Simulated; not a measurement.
CaPb3 under changes of volume

One of the cells (29.250 Å³/atom); the others are scaled copies at fixed shape and fractional positions:

```
CELL_PARAMETERS angstrom
4.89100 0.00000 0.00000
0.00000 4.89100 0.00000
0.00000 0.00000 4.89100
ATOMIC_POSITIONS crystal
Pb 0.50000 0.50000 0.00000
Pb 0.50000 0.00000 0.50000
Pb 0.00000 0.50000 0.50000
Ca 0.00000 0.00000 0.00000
```

- Program: an electronic-structure code
- Functional: PBEsol
- Potentials or basis: built-in PAW
- Cutoff: 420 eV (not typed: the program's choice for these potentials)
- k mesh: 6 × 6 × 6
- Occupations: fermi-dirac, width 0.05 eV
- Spin: no spin polarisation

| volume (Å³/atom) | energy over the lowest point (meV/atom) | pressure (GPa) |
| --- | --- | --- |
| 27.495 | 7.45 | 2.1 |
| 28.080 | 1.83 | 1.0 |
| 28.665 | 0.00 | 0.1 |
| 29.250 | 1.52 | -0.8 |
| 29.835 | 5.99 | -1.6 |
| 30.420 | 13.06 | -2.2 |
| 31.006 | ? | ? |

Q: What does the run at 31.006 Å³/atom give?

A: Energy over the lowest point 22.44 meV/atom; pressure -2.8 GPa.

Worked out: A Birch-Murnaghan fit of order 3 (a polynomial in V^(-2/3)) to the other rows has its minimum at 28.68 Å³/atom with B0 = V·E''(V) = 45 GPa and B' = 5.2. It gives 22.44 meV/atom at 31.006 Å³/atom, against the run's 22.44, and -dE/dV = -2.9 GPa, against -2.8.

Energies are extrapolated to zero smearing.

Caveats: the PAW data sets come from PBE, with cores solved anew for the run's functional, which leaves a small shift of forces and pressure.

Time and hardware: 7 timed runs behind this (PBEsol single point; inputs of 4 atoms) needed 2.9 to 3.7 s of wall time each (median 3.1 s), on one thread of Intel Xeon at 2.3 GHz. Launch command: `dft run input.yaml --threads 1 --pin off --max-ram 3584MiB --backend cpu --events-out ev --progress --plain --runs-dir out`. The hosts were shared, so the times are rough. The program was a development build.
